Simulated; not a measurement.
Level of theory: DFT PBE, scalar-relativistic, plane waves, PAW. Settings: cutoff 420 eV, Γ-centred meshes spaced at most about 0.3 Å⁻¹ (2π included), Gaussian smearing. No spin polarisation.

Temperature and zero-point effects are left out.

Question: Order these relaxed structures of Si3N4 by energy, lowest first, with the energy over the lowest of them.
A. Space group Fd-3m (No. 227), cubic, a = 7.789 Å. Si on a site of symmetry -3m is surrounded by 6 N at 1.89 Å; around Si on a site of symmetry -43m lie 4 N at 1.79 Å; N has 4 Si at 1.79–1.89 Å.
B. Space group P6_3/m (No. 176), hexagonal, a = 7.663 Å, c = 2.927 Å. Si is surrounded by 4 N at 1.74–1.75 Å; N on a site of symmetry m has 3 Si at 1.75 Å; N on a site of symmetry -6 has 3 Si at 1.74 Å.

Answer: B (0 meV/atom), A (143 meV/atom). Counting N atoms around Si (those within 1.25 times the shortest such distance or 1.15 times the sum of covalent radii, 1.27 where that leaves under three; a slash parts the counts of unlike sites): B has Si 4; A has Si 4/6. Origin: A, reached from a Materials Project cell, among other starts; B, reached from a measured cell (COD), among other starts.

Cells relaxed within their symmetry can be saddle points. Some structure types and database cells were kept out of the candidates from the start, so a known form may be missing.
